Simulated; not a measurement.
# SrCo2P2 (I4/mmm): further runs

The runs below take SrCo2P2 through relaxation of cell and atoms, single point, with BLYP, PBE.

All numbers are computed with an electronic-structure code; they aren't measurements. Logs are shortened: lines on timing, memory, paths and dates and some standing lists are left out, and cuts for length are marked.

## Step 1: The crystal as given

It takes space group I4/mmm (No. 139, tetragonal). The conventional cell has a = 3.794 Å, b = 3.794 Å, c = 11.610 Å, α = 90.00°, β = 90.00°, γ = 90.00°. Sr (site symmetry 4/mmm) has 8 P at 3.18 Å and 8 Co at 3.47 Å as nearest neighbours. Co (site symmetry -4m2) has 4 P at 2.24 Å as nearest neighbours. P (site symmetry 4mm) is surrounded by 4 Co at 2.24 Å.

## Step 2: Relaxation of cell and atoms, BLYP, collinear spin, ferromagnetic start

The input, input.yaml:

```yaml
crystal:
  lattice:
    - [-1.897, 1.897, 5.805]
    - [1.897, -1.897, 5.805]
    - [1.897, 1.897, -5.805]
  atoms:
    - { symbol: Sr, position: [0.0, 0.0, 0.0] }
    - { symbol: Co, position: [0.25, 0.75, 0.5], spin: 2.0 }
    - { symbol: Co, position: [0.75, 0.25, 0.5], spin: 2.0 }
    - { symbol: P, position: [0.6475, 0.6475, 0.0] }
    - { symbol: P, position: [0.3525, 0.3525, 0.0] }
hamiltonian:
  xc: blyp
  pseudopotentials: { kind: paw }
magnetization:
  spin_polarized: true
kpoints:
  mp_grid: { grid: [10, 10, 10] }
scf:
  occupations: { method: fermi_dirac, width: 0.05 }
output:
  forces: true
  stress: true
relax:
  f_tol: 0.01
  max_steps: 40
  cell: { stress_tol: 0.05 }
```

Potentials or basis: built-in PAW.

Run with:

```console
dft run input.yaml --threads 2 --pin off --max-ram 5632MiB --backend cpu --events-out ev --progress --plain --runs-dir out
```

Log:

```text
Warning: RAYON_NUM_THREADS=2 ignored (pool sized by the plan → 2); use --threads N
basis.fft_grid_basis auto: the FFT boxes are laid along the combinations [[1, 0, 1], [0, 1, 1], [0, 0, 1]] of the cell's own vectors, 3.794, 3.794 and 6.395 Å long. The dense box has 27×27×45 points. Along the cell's own vectors, as sized, it would have 45×45×45, 2.78 times as many. Of the 16 symmetry operations that the crystal satisfies within crystal.symmetry.tolerance (time reversal apart; of a slab, those that keep its plane) the dense box along the cell's own vectors carries 16, and the one as laid loses 12 of those. basis.fft_grid_basis: typed keeps the cell's own vectors: state it where this run's energies or levels are differenced outside the engine with another run's, or held beside a run that keeps those vectors.
Engine: dft, x86_64-unknown-linux-gnu
Pseudopotentials: kind: paw
Pseudopotential: Sr, paw, valence charge 10, recommended cutoff 420 eV (normal), Sr.paw
Pseudopotential: Co, paw, valence charge 17, recommended cutoff 420 eV (normal), Co.paw
Pseudopotential: P, paw, valence charge 5, recommended cutoff 420 eV (normal), P.paw
Functional definition: BLYP
  parameter beta = 0.0042
  parameter a = 0.04918
  parameter b = 0.132
  parameter c = 0.2533
  parameter d = 0.349
  exchange = b88_x(beta = beta)
  correlation = lyp_c(a = a, b = b, c = c, d = d)
Crystal: 5 atoms, lattice volume = 83.560 Å³
Basis set: ecut = 420 eV, 1623 PW (Γ), FFT grids on a1+a3, a2+a3, a3, exchange–correlation on 54×54×90 points (8 copies of the dense FFT grid, shifted against one another)
Bands: 35, of which v1, the nominal top of the filled ones, is band 27 counted from 1 (26 counted from 0)
Symmetry: 16 space group operations
Space group: I4/mmm (ITA 139), of the structure as read, at distance tolerance 4.4e-5 Å
Magnetic group: BNS 139.531 (UNI 1191), of the structure as read, at distance tolerance 4.4e-5 Å
k-points: 102 of 1000
Non-local potential: Sr, projectors of the file, l = 0: 3, l = 1: 2, l = 2: 2
Non-local potential: Co, projectors of the file, l = 0: 3, l = 1: 2, l = 2: 3, l = 3: 1
Non-local potential: P, projectors of the file, l = 0: 2, l = 1: 2, l = 2: 2
PAW form: soft (Blöchl's): semilocal exchange-correlation on the pseudo side does not see the compensation charge
PAW frozen core: Sr, regenerated for the run's functional, and the local potential with it (the file was generated under x = pbe(κ = 0.804, μ = 0.2195149727645171), c = pbe(β = 0.06672455060314922))
PAW frozen core: Co, regenerated for the run's functional, and the local potential with it (the file was generated under x = pbe(κ = 0.804, μ = 0.2195149727645171), c = pbe(β = 0.06672455060314922))
PAW frozen core: P, regenerated for the run's functional, and the local potential with it (the file was generated under x = pbe(κ = 0.804, μ = 0.2195149727645171), c = pbe(β = 0.06672455060314922))
PAW one-centre angular grid: Sr, 110 points (default); XC on 64 Gauss nodes
PAW one-centre angular grid: Co, 590 points (default); XC on 64 Gauss nodes
PAW one-centre angular grid: P, 110 points (default); XC on 64 Gauss nodes
Initial density: superposition of atomic densities (chi_scale 0.1, normalization cell, long waves kept (reshape's long-wave potential 0.02 eV rms))
Starting moments: Σ|m| = 4 μB on 2 of 5 sites
Initial wavefunctions: pseudopotential atomic-orbital guess
Functional: x = b88, c = lyp
[... 148 lines left out ...]
SCF iter   8: F=—  HF=-15348.626778 eV  |F-HF|=—  |Δ(HF+E_count)|=  1.18e-10  Δρ=1.42e-8 (↑1.08e-8 ↓1.42e-8)  dr2=5.27e-13  dr2_m=7.54e-15  M=0.895 μB ∫|m|=0.987 μB  β_m=0.97  ethr=1.00e-12  ⟨swp⟩=2.1  Hψ=9534  notcnv=0
SCF iter   9: F=-15348.626778 eV  HF=-15348.626778 eV  |F-HF|=3.64e-12  |Δ(HF+E_count)|=  9.09e-12  Δρ=4.61e-8 (↑4.61e-8 ↓4.00e-8)  dr2=6.59e-12  dr2_m=8.99e-15  M=0.895 μB ∫|m|=0.987 μB  ethr=1.00e-12  ⟨swp⟩=2.9  Hψ=20964  notcnv=0
SCF 9 converged in 9 iterations: F = -15348.626778 eV  dr2 = 6.59e-12
relax step   9: F+E_penalty+E_count = -15348.62677803 eV  Δ(F+E_penalty+E_count) = -3.033e-5 eV  max|allowed force component| = 1.411e-4 eV/Å  Δτ_max = 0.0000 Å  P = +0.002 GPa  Ω = 88.262 Å³  stress off target by 2.76e-3 GPa  SCF on the basis re-selected at this cell (its energy is not comparable with the rows above)  (9 SCF iters)
basis re-selected at this cell: Δ(F+E_penalty+E_count) = -3.033e-5 eV, ΔP = +0.000 GPa vs the last step (what re-selecting the basis moved, of the pressure what is left beyond the Pulay correction that the steps carried, after the strain that the cell walked since its last selection, with what the two solves' SCF thresholds leave and, on support functions, any second-order correction that the steps lacked; it is no measure of the basis error at this ecutwfc). This SCF's stress stands 2.76e-3 GPa from its target on what of the cell is left free (relax.cell.stress_tol is 5.00e-2 GPa) and its largest allowed force component is 1.41e-4 eV/Å (relax.f_tol is 1.00e-2 eV/Å): within both
SCF converged after 9 iterations
Magnetization: 0.8946 μB (27.4473 up, 26.5527 down)
Absolute magnetization: 0.9876 μB (∫|ρ↑−ρ↓|, with the PAW one-centre terms)
Spin contamination: 0.0287 ħ² per cell (⟨S²⟩ above its minimum at these occupations)
Per-site moments (μB) at R_I (Å): [(0.008477544288812476, 1.3520918826768715), (0.43951533652721897, 0.9260186109900648), (0.4395153365272189, 0.9260186109900648), (0.000876226990698569, 0.926018610990065), (0.000876226990698411, 0.9260186109900648)]
Free energy (F): -15348.626778 eV
Harris-Foulkes:  -15348.626778 eV  (|F-HF|=3.64e-12)
Internal energy: -15348.601546 eV  (E = F + TS)
E sigma→0 (E₀):  -15348.614162 eV
Entropy (-TS):   -0.025232 eV (-5.046 meV/atom)
Fermi energy:    11.879158 eV
--- Per-component energies (eV) ---
  E_band       = -729.927984
  E_kinetic    = 1301.753959
  E_local      = -10115.617749  (includes V_loc(G=0)·N_el)
  E_nonlocal   = 1182.828991
  E_hartree    = 4313.527167
  E_xc         = -609.054190
  E_vxc        = -684.431311  (∫ρ·V_xc dr)
  E_paw        = -6914.216132  (= ΣΔE_a)
  E_vpaw       = -1041.515995  (= ΣTr[D̂ρ^β])
  E_aug_tail   = 0.000114  (compensation charges beyond the density's cutoff)
  E_ewald      = -4507.945571
  E_core_change = 0.121865  (= ΣΔE_core)
  E_smearing   = -0.025232  (= −TS)
  E_closure    = -0.000000  (closes the sum)
  Σ components = -15348.626778   (vs F -15348.626778, Δ=0.00e0)
--- Forces (eV/Å), atoms counted from 1 ---
  atom   1  Sr     0.00000000     0.00000000    -0.00000000
  atom   2  Co     0.00000000    -0.00000000     0.00000000
  atom   3  Co     0.00000000    -0.00000000     0.00000000
  atom   4  P     -0.00000000     0.00000000     0.00014108
  atom   5  P      0.00000000    -0.00000000    -0.00014108
  max |Σ_I F_I| component: 5.20e-18 eV/Å
--- Stress (GPa, compression-positive) ---
        0.001626      -0.000000       0.000000
       -0.000000       0.001626      -0.000000
        0.000000      -0.000000       0.002760
  P = ⅓ Tr σ = 0.0020 GPa (0.020 kbar)
--- Relaxed structure (7 steps of the walk, 6 accepted, 2 SCFs on fresh bases) ---
  F+E_penalty+E_count = -15348.62677803 eV   max|allowed force component| = 1.411e-4 eV/Å   (the final SCF, on the basis selected at the relaxed cell)
  cell:  # Å, volume = 88.2622 Å³
    - [-1.9295466578495648, 1.9295466578495648, 5.92658029175289]
    - [1.9295466578495648, -1.9295466578495648, 5.92658029175289]
    - [1.9295466578495648, 1.9295466578495648, -5.92658029175289]
  atoms:
    - { symbol: Sr, position: [2.20593761856249e-34, -2.7628146184886e-33, -2.794159366799286e-33] }
    - { symbol: Co, position: [0.25000000000000006, 0.75, 0.5] }
    - { symbol: Co, position: [0.75, 0.25000000000000006, 0.5] }
    - { symbol: P, position: [0.6532035854798106, 0.6532035854798106, -9.666380146097025e-34] }
    - { symbol: P, position: [0.3467964145201892, 0.3467964145201892, -6.795865637609069e-35] }
```

Run time: 1.9 min. Hardware: 2 threads of Intel Xeon Platinum 8488C (Sapphire Rapids), shared host; peak memory 0.77 GiB.

What came out:

- Free energy: -15348.6268 eV
- Relaxed volume: 17.65 Å³/atom
- Relaxed cell: a = 6.525 Å, b = 6.525 Å, c = 6.525 Å, α = 145.60°, β = 145.60°, γ = 49.45°
- Space group after relaxing (to 0.05 Å): I4/mmm (No. 139)
- Energy gained by relaxing: 15.2 meV/atom
- Ionic steps: 8
- Pressure after relaxing: 0.0 GPa
- Net moment: 0.89 μB per cell
- Absolute moment: 0.99 μB per cell
- Site moments: Sr +0.01; Co +0.44; P +0.00 μB

The path:
```csv
step,energy change (eV),largest force (eV/Å),volume (Å³)
1,0.0000,0.3873,83.56
2,-0.0519,0.2563,89.99
3,-0.0721,0.0257,88.11
4,-0.0731,0.0028,88.05
5,-0.0733,0.0052,88.18
6,-0.0759,0.0046,88.18
7,-0.0759,0.0001,88.26
8,-0.0759,0.0001,88.26
```

Final structure:
```
Sr Co P
1.0
    -1.92955    1.92955    5.92658
     1.92955   -1.92955    5.92658
     1.92955    1.92955   -5.92658
Sr Co P
1 2 2
Cartesian
  0.0000 0.0000 0.0000
  1.9295 0.0000 2.9633
  0.0000 1.9295 2.9633
  0.0000 0.0000 7.7425
  0.0000 0.0000 4.1106
```

Caveat: the plane-wave basis is chosen anew once the cell has moved, so the energies of steps on either side of that aren't comparable; the PAW data sets come from PBE, with cores solved anew for the run's functional, which leaves a small shift of forces and pressure.

## Step 3: Single point, PBE, collinear spin, ferromagnetic start

input.yaml, as its differences from that of step 2:

```diff
@@ -12,3 +12,3 @@
 hamiltonian:
-  xc: blyp
+  xc: pbe
   pseudopotentials: { kind: paw }
@@ -19,3 +19,3 @@
 scf:
-  occupations: { method: fermi_dirac, width: 0.05 }
+  occupations: { method: gaussian, width: 0.012 }
 output:
@@ -23,5 +23,6 @@
   stress: true
-relax:
-  f_tol: 0.01
-  max_steps: 40
-  cell: { stress_tol: 0.05 }
+  eigenvalues: true
+  write_density: true
+  write_potential: true
+  elf: true
+  volumetric_format: npy
```

Potentials or basis: built-in PAW.

Run with:

```console
dft run input.yaml --threads 2 --pin off --max-ram 5632MiB --backend cpu --events-out ev --progress --plain --runs-dir out
```

Wall time 19 s (2 threads of Intel Xeon Platinum 8488C (Sapphire Rapids), shared host); peak memory 0.76 GiB.

The run converged. Its results:

```yaml
Free_energy: -15312.0951 eV
Pressure: -2.2 GPa
Largest_force: 0.630 eV/Å
Band_gap_on_the_k_mesh: none (metal or under the smearing width)
Net_moment: 0.65 μB per cell
Absolute_moment: 0.76 μB per cell
Site_moments: Sr +0.00; Co +0.34; P -0.00 μB
```

Forces on the atoms (eV/Å):
```
Sr   0.000  0.000  0.000
Co   0.000  0.000  0.000
Co   0.000  0.000  0.000
P    0.000  0.000  0.630
P    0.000  0.000 -0.630
```

Stress tensor (GPa, compression positive):
```
-2.29  0.00  0.00
 0.00 -2.29  0.00
 0.00  0.00 -2.09
```

Levels at points of the mesh, in eV from the Fermi level:
Spin up:
```
              k point  band 25  band 26  band 27  band 28  band 29  band 30
   (0.00, 0.00, 0.00)    -0.74    -0.74    -0.58     0.81     2.05     2.05
  (0.00, 0.00, -0.50)    -1.41    -1.28    -1.28    -1.24    -0.18    -0.16
  (0.00, -0.50, 0.00)    -1.62    -1.42     0.46     0.61     0.67     1.47
(-0.50, -0.50, -0.50)    -0.60    -0.60    -0.58    -0.15     1.36     2.07
```
Spin down:
```tsv
k point	band 24	band 25	band 26	band 27	band 28	band 29
(0.00, 0.00, 0.00)	-0.87	-0.56	-0.56	0.17	0.82	2.17
(0.00, 0.00, -0.50)	-1.35	-1.33	-1.11	-1.04	-1.04	0.39
(0.00, -0.50, 0.00)	-1.75	-1.33	-1.21	0.60	0.81	0.82
(-0.50, -0.50, -0.50)	-0.69	-0.41	-0.41	0.08	0.17	1.48
```
